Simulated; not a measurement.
# Stress against strain in Ga2Pt

```yaml
crystal:
  lattice:
    - [0.00000, 2.95550, 2.95550]
    - [2.95550, 0.00000, 2.95550]
    - [2.95550, 2.95550, 0.00000]
  atoms:
    - { symbol: Ga, position: [0.25000, 0.25000, 0.25000] }
    - { symbol: Ga, position: [0.75000, 0.75000, 0.75000] }
    - { symbol: Pt, position: [0.00000, 0.00000, 0.00000] }
```

Atoms are numbered in the order listed.

The cell is COD entry 9009033, as deposited and not checked against the literature; nothing was relaxed.

Spin–orbit coupling is left out, though it moves levels of the heavy atoms by tenths of an eV or more.

Computed with an electronic-structure code, DFT, PBEsol, all-electron LAPW, scalar-relativistic.

Numerical set-up: a Γ-centred 12×12×12 k mesh, Fermi–Dirac smearing of 0.05 eV, basis error target 1 meV/atom, no spin polarisation.

The strain is applied along the Cartesian axes of the cell as listed (γ is the engineering shear, twice εxy = εyz = εzx). Fractional coordinates are held (clamped ions).

σ is the change of stress from the unstrained cell, whose pressure is 0.63 GPa (positive in compression); in σ tension is positive, so slopes are stress–strain coefficients at that pressure. In a metal the k mesh adds noise.

Only quantities that a quadratic follows smoothly over the whole series are listed; rougher ones are left out.

```
      γ  σxy (GPa)
-0.0200      -1.91
-0.0100      -0.93
 0.0000       0.00
 0.0200       1.56
```

Task: Fit the series and read off the stiffness at zero strain.

Result: Least-squares fits y = p0 + p1 x + p2 x² to the rows give σxy (GPa): p1 = 86.9, p2 = -420. So C44 (clamped ions) = 87 GPa.

Task: One run, at γ = 0.0100, is withheld. Predict its row.

Result: The fits give 0.82; the run gave 0.83.

Timing: 5 timed runs behind this (inputs of 3 atoms) needed 2.4 to 3.5 min of wall time each (median 3 min), on one thread of Arm Neoverse V1. Launch command: `dft run input.yaml --threads 1 --pin off --max-ram 4096MiB --backend cpu --events-out ev --progress --plain --runs-dir out`. The hosts were shared with other jobs. The program was a development build.
